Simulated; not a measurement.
## CuPd: equation of state with PBE0

CuPd:

```
Pd Cu
1.0
     1.35458    0.78207    4.21895
    -1.35458    0.78207    4.21895
     0.00000   -1.56413    4.21895
Pd Cu
1 1
Direct
  0.50000 0.50000 0.50000
  0.00000 0.00000 0.00000
```

The cell comes from a database or a generator and needn't be the stable form of this composition.

```json
{
 "Program": "unnamed code",
 "Task": "equation of state",
 "Functional": "PBE0",
 "Potentials or basis": "built-in PAW",
 "Cutoff": "420 eV",
 "Density cutoff": "1680 eV",
 "k mesh": "8 × 8 × 8",
 "Occupations": "fermi-dirac, width 0.05 eV",
 "Spin": "no spin polarisation"
}
```

```json
{
  "Equilibrium volume": "13.66 Å³/atom (rough: see the caveat)",
  "Bulk modulus at fixed shape and positions": "163 GPa (rough)"
}
```

Energy against volume, from the lowest point:
```tsv
volume (Å³/atom)	energy (meV/atom)
12.604	46.82
12.872	25.32
13.140	10.60
13.408	2.48
13.676	0.00
```

All runs of the series together: 7.4 min on 2 threads of AMD EPYC 7R13 Processor (Zen 3), on a shared host.

Caveat: the minimum lies near or beyond the end of the volumes run; the cell was scaled at fixed shape and fractional positions, which overstates the stiffness of a crystal with free parameters, most of all of layers and chains; the PAW data sets were made with another functional, which shifts forces and pressure a little.
